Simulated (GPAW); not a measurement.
# TaRu (Pm-3m) in GPAW: single point with PBE

Aim: the single point of TaRu with PBE.

All numbers are computed with GPAW 26.7.0; they aren't measurements. Logs are shortened: lines on timing, memory, paths and dates and some standing lists are left out, and cuts for length are marked. The log counts tension as positive stress, the text compression.

## (1) The structure

Symmetry: Pm-3m, No. 221, cubic system. Conventional cell: a = 3.187 Å, b = 3.187 Å, c = 3.187 Å, α = 90.00°, β = 90.00°, γ = 90.00°. Around Ta (site symmetry m-3m) lie 8 Ru at 2.76 Å. Around Ru (site symmetry m-3m) lie 8 Ta at 2.76 Å.

## (2) Single point, PBE

Contents of run.py:

```python
from ase.dft.bandgap import bandgap
from ase.io import read, write
from ase.units import GPa
from gpaw import GPAW, PW

atoms = read('POSCAR')

calc = GPAW(mode=PW(600),
            xc='PBE',
            kpts={'size': (8, 8, 8), 'gamma': True},
            occupations={'name': 'methfessel-paxton', 'order': 0, 'width': 0.02},
            nbands=28,
            convergence={'density': 1e-05, 'energy': 1e-05},
            maxiter=150,
            txt='gpaw.txt')
atoms.calc = calc
energy = atoms.get_potential_energy()
forces = atoms.get_forces()
stress = atoms.get_stress()
calc.write('gs.gpw')
write('result.traj', atoms)
print(f'Energy: {energy:.6f} eV')
print('Forces (eV/A):')
print(forces.round(4))
print('Stress (GPa):', (stress / GPa).round(3))
print('Fermi level:', round(calc.get_fermi_level(), 4), 'eV')
print(f'Gap: {bandgap(calc)[0]:.4f} eV, direct: {bandgap(calc, direct=True)[0]:.4f} eV')
```

Contents of POSCAR:

```
TaRu
1.0
    3.1870000000      0.0000000000      0.0000000000
    0.0000000000      3.1870000000      0.0000000000
    0.0000000000      0.0000000000      3.1870000000
Ta Ru
1 1
Direct
    0.5000000000      0.5000000000      0.5000000000
    0.0000000000      0.0000000000      0.0000000000
```

Potentials or basis: GPAW PAW data sets (gpaw-data 1.2.1), pw.

Launch:

```
> OMP_NUM_THREADS=1 python run.py
```

gpaw.txt:

```text
__  _  _
 | _ |_)|_||  |
 |__||  | ||/\| - 26.7.0

Input parameters:
  mode=PW(ecut=600.0),
  convergence={'density': 1e-05, 'energy': 1e-05},
  kpts=MonkhorstPack(size=(8, 8, 8), gamma=True),
  maxiter=150,
  nbands=28,
  occupations=Occupations(name='methfessel-paxton', order=0, width=0.02),
  xc=XC(name='PBE')

Diagonalizing LCAO Hamiltonian
Converting LCAO to pw mode
   .-------.
  /|       |
 * |       |
 | |  Ta   |
 | .-------.
 |/       /
 Ru------*

Atoms  # Å, Bohr magnetons
|   | symbol |        x |        y |        z |    initial magnetic moments |
|---|--------|----------|----------|----------|-----------------------------|
| 0 |     Ta | 1.593500 | 1.593500 | 1.593500 | ( 0.0000,  0.0000,  0.0000) |
| 1 |     Ru | 0.000000 | 0.000000 | 0.000000 | ( 0.0000,  0.0000,  0.0000) |

Unit cell  # Å
| periodic |        x |        y |        z |  lengths |    angles |
|----------|----------|----------|----------|----------|-----------|
|      yes | 3.187000 | 0.000000 | 0.000000 | 3.187000 | 90.000000 |
|      yes | 0.000000 | 3.187000 | 0.000000 | 3.187000 | 90.000000 |
|      yes | 0.000000 | 0.000000 | 3.187000 | 3.187000 | 90.000000 |

Number of symmetries: 48
Symmetry operations  # r_c * U_cc + t_c -> r_c
|    | kind |            matrix            |
|----|------|------------------------------|
|  0 |  E   |  1, 0, 0,  0, 1, 0,  0, 0, 1 |
|  1 |  σ   |  1, 0, 0,  0, 1, 0,  0, 0,-1 |
|  2 |  σ   |  1, 0, 0,  0, 0, 1,  0, 1, 0 |
|  3 |  C4  |  1, 0, 0,  0, 0, 1,  0,-1, 0 |
|  4 |  C4  |  1, 0, 0,  0, 0,-1,  0, 1, 0 |
|  5 |  σ   |  1, 0, 0,  0, 0,-1,  0,-1, 0 |
|  6 |  σ   |  1, 0, 0,  0,-1, 0,  0, 0, 1 |
|  7 |  C2  |  1, 0, 0,  0,-1, 0,  0, 0,-1 |
|  8 |  σ   |  0, 1, 0,  1, 0, 0,  0, 0, 1 |
|  9 |  C2  |  0, 1, 0,  1, 0, 0,  0, 0,-1 |
| 10 |  C3  |  0, 1, 0,  0, 0, 1,  1, 0, 0 |
| 11 |  S6  |  0, 1, 0,  0, 0, 1, -1, 0, 0 |
| 12 |  S6  |  0, 1, 0,  0, 0,-1,  1, 0, 0 |
| 13 |  C3  |  0, 1, 0,  0, 0,-1, -1, 0, 0 |
| 14 |  C4  |  0, 1, 0, -1, 0, 0,  0, 0, 1 |
| 15 |  S4  |  0, 1, 0, -1, 0, 0,  0, 0,-1 |
| 16 |  C3  |  0, 0, 1,  1, 0, 0,  0, 1, 0 |
| 17 |  S6  |  0, 0, 1,  1, 0, 0,  0,-1, 0 |
| 18 |  σ   |  0, 0, 1,  0, 1, 0,  1, 0, 0 |
| 19 |  C4  |  0, 0, 1,  0, 1, 0, -1, 0, 0 |
| 20 |  C2  |  0, 0, 1,  0,-1, 0,  1, 0, 0 |
| 21 |  S4  |  0, 0, 1,  0,-1, 0, -1, 0, 0 |
| 22 |  S6  |  0, 0, 1, -1, 0, 0,  0, 1, 0 |
| 23 |  C3  |  0, 0, 1, -1, 0, 0,  0,-1, 0 |
| 24 |  S6  |  0, 0,-1,  1, 0, 0,  0, 1, 0 |
| 25 |  C3  |  0, 0,-1,  1, 0, 0,  0,-1, 0 |
| 26 |  C4  |  0, 0,-1,  0, 1, 0,  1, 0, 0 |
| 27 |  σ   |  0, 0,-1,  0, 1, 0, -1, 0, 0 |
| 28 |  S4  |  0, 0,-1,  0,-1, 0,  1, 0, 0 |
| 29 |  C2  |  0, 0,-1,  0,-1, 0, -1, 0, 0 |
| 30 |  C3  |  0, 0,-1, -1, 0, 0,  0, 1, 0 |
| 31 |  S6  |  0, 0,-1, -1, 0, 0,  0,-1, 0 |
| 32 |  C4  |  0,-1, 0,  1, 0, 0,  0, 0, 1 |
| 33 |  S4  |  0,-1, 0,  1, 0, 0,  0, 0,-1 |
| 34 |  S6  |  0,-1, 0,  0, 0, 1,  1, 0, 0 |
| 35 |  C3  |  0,-1, 0,  0, 0, 1, -1, 0, 0 |
| 36 |  C3  |  0,-1, 0,  0, 0,-1,  1, 0, 0 |
| 37 |  S6  |  0,-1, 0,  0, 0,-1, -1, 0, 0 |
| 38 |  σ   |  0,-1, 0, -1, 0, 0,  0, 0, 1 |
| 39 |  C2  |  0,-1, 0, -1, 0, 0,  0, 0,-1 |
| 40 |  σ   | -1, 0, 0,  0, 1, 0,  0, 0, 1 |
| 41 |  C2  | -1, 0, 0,  0, 1, 0,  0, 0,-1 |
| 42 |  C2  | -1, 0, 0,  0, 0, 1,  0, 1, 0 |
| 43 |  S4  | -1, 0, 0,  0, 0, 1,  0,-1, 0 |
| 44 |  S4  | -1, 0, 0,  0, 0,-1,  0, 1, 0 |
| 45 |  C2  | -1, 0, 0,  0, 0,-1,  0,-1, 0 |
| 46 |  C2  | -1, 0, 0,  0,-1, 0,  0, 0, 1 |
| 47 |  i   | -1, 0, 0,  0,-1, 0,  0, 0,-1 |

BZ-sampling:
[... 66 lines left out ...]
    |   5d |  3.000 |      -3.603 |    1.307 |
    |    d |        |      23.609 |    1.307 |

    Using partial waves for Ta as LCAO basis

  Ru:
    name:    Ruthenium
    Z:       44.0
    valence: 16
    core:    28
    charge:  0.0  # [|e|]
    compensation charges:
      type: gauss
      rc: 0.39  # [Å]
      lmax: 2
    cutoffs:
      filter: 2.16  # [Å]
      core: 1.30  # [Å]
    projectors
    | kind |    occ | energy [eV] | rcut [Å] |
    |------|--------|-------------|----------|
    |   4s |  2.000 |     -76.316 |    1.281 |
    |   5s |  1.000 |      -4.236 |    1.281 |
    |   4p |  6.000 |     -46.423 |    1.286 |
    |   5p |  0.000 |      -0.913 |    1.286 |
    |   4d |  7.000 |      -5.203 |    1.254 |
    |    d |        |      22.008 |    1.254 |

    Using partial waves for Ru as LCAO basis

Reference energy: -547417.566384  # eV

eigensolver:
  PPCG
  Converge bands: occupied
  niter=2

density mixing:
  MSR1-Mixer
  Pratt-step length: 0.05
  Maximum mixing coefficient: 0.75
  Old densities: 10
  SVD Regularization: 0.005
  Good broyden scale: 1.0
  Trust region scale: 1.0
  Backstep threshold: 4.0
  History deletion threshold: 6.0
  Fourier metric: weight=20.0, sigma=0.015

occupation numbers:
  Methfessel-Paxton:
    width: 0.0200  # eV
    order: 0

poisson solver:
  ecut: 4800.0  # eV

xc functional:
  name: PBE with 2 nearest neighbor stencil

convergence criteria:
- Maximum integral of absolute [dens]ity change: 1e-05 electrons / valence electron
- Maximum [total energy] change in last 3 cyles: 1e-05 eV / valence electron
- Maximum integral of absolute [eigenst]ate change: 4e-08 eV^2 / valence electron
maximum number of iterations: 150

SCF iterations
|iter     | |      energy | eigst |  dens |
|---------|-|-------------|-------|-------|
|iter:   1| |  -21.127733 | +0.10 |       |
|iter:   2| |  -20.630279 | -2.65 | -1.07 |
|iter:   3| |  -20.058049 | -2.29 | -1.16 |
|iter:   4| |  -19.869839 | -2.32 | -1.43 |
|iter:   5| |  -19.863277 | -3.54 | -1.88 |
|iter:   6| |  -19.864987 | -4.03 | -2.27 |
|iter:   7| |  -19.864920 | -5.93 | -2.95 |
|iter:   8| |  -19.864903c| -7.16 | -3.62 |
|iter:   9| |  -19.864905c| -7.93c| -4.20 |
|iter:  10| |  -19.864905c| -8.61c| -5.09c|

Converged in 10 steps
Energy contributions relative to reference atoms: (reference = -547417.566384)

Energy contributions:
  Kinetic:           1.315753
  Coulomb:          -6.810833
  Zero:             -0.369275
  External:          0.000000
  Xc:              -14.000114
  Entropy:          -0.000872
  Spinorbit:         0.000000
  ----------------------------
  Free energy:     -19.865341
  Extrapolated:    -19.864905

dipole moment: (-11.116481, -11.116481, -11.116481)  # |e|*Ang

Fermi level: 13.049
Eigenvalues  # (at kpt = [0.000, 0.000, 0.000])
| band index |      eig [eV] | occ [0-2] |
|------------|---------------|-----------|
|          0 |       -60.073 |     2.000 |
|        ... |               |           |
|          6 |       -22.048 |     2.000 |
|          7 |       -22.048 |     2.000 |
|          8 |         4.331 |     2.000 |
|          9 |         7.290 |     2.000 |
|         10 |         7.290 |     2.000 |
|         11 |        10.747 |     2.000 |
[... 8 lines left out ...]
|         20 |        21.026 |     0.000 |
|         21 |        21.026 |     0.000 |
|        ... |               |           |
|         27 |        32.577 |     0.000 |

No gap
No difference between direct/indirect transitions

Forces  # eV/Ang
|        x |        y |        z |
|----------|----------|----------|
|  0.00000 | -0.00000 | -0.00000 |  # Ta   0
| -0.00000 | -0.00000 | -0.00000 |  # Ru   1

Stress tensor  # eV/Ang^3
|        x |        y |        z |
|----------|----------|----------|
| 0.017419 | 0.000000 | 0.000000 |
| 0.000000 | 0.017419 | 0.000000 |
| 0.000000 | 0.000000 | 0.017419 |

# Writing to gs.gpw (mode='')
```

stdout:

```text
Energy: -19.864905 eV
Forces (eV/A):
[[ 0. -0. -0.]
 [-0. -0. -0.]]
Stress (GPa): [2.791 2.791 2.791 0.    0.    0.   ]
Fermi level: 13.0487 eV
Gap: 0.0000 eV, direct: 0.0000 eV
```

It took 20 s on 1 thread of Arm Neoverse V1, shared host; peak memory 0.16 GiB.

Results:

| Property | Result |
| --- | --- |
| Free energy | -19.8653 eV |
| Pressure | -2.8 GPa |
| Band gap on the k mesh | none (metal or under the smearing width) |

Levels at points of the mesh, in eV from the Fermi level:
```csv
k point,band 11,band 12,band 13,band 14,band 15,band 16,band 17,band 18,band 19,band 20
"(0.00, 0.00, 0.00)",-5.76,-2.30,-2.30,-2.30,0.97,0.97,3.96,3.96,3.96,7.98
"(0.50, 0.00, 0.00)",-3.77,-2.32,-2.31,-2.31,-1.34,-0.02,-0.02,0.79,2.25,4.30
"(0.50, 0.50, 0.00)",-3.96,-3.96,-0.35,0.09,0.52,0.52,1.58,3.98,4.23,4.23
"(0.50, 0.50, 0.50)",-3.68,-2.89,-2.89,-2.89,-0.28,-0.28,4.16,4.16,7.01,7.69
```

The run has no spin-orbit coupling, so splittings on Ta are missing.
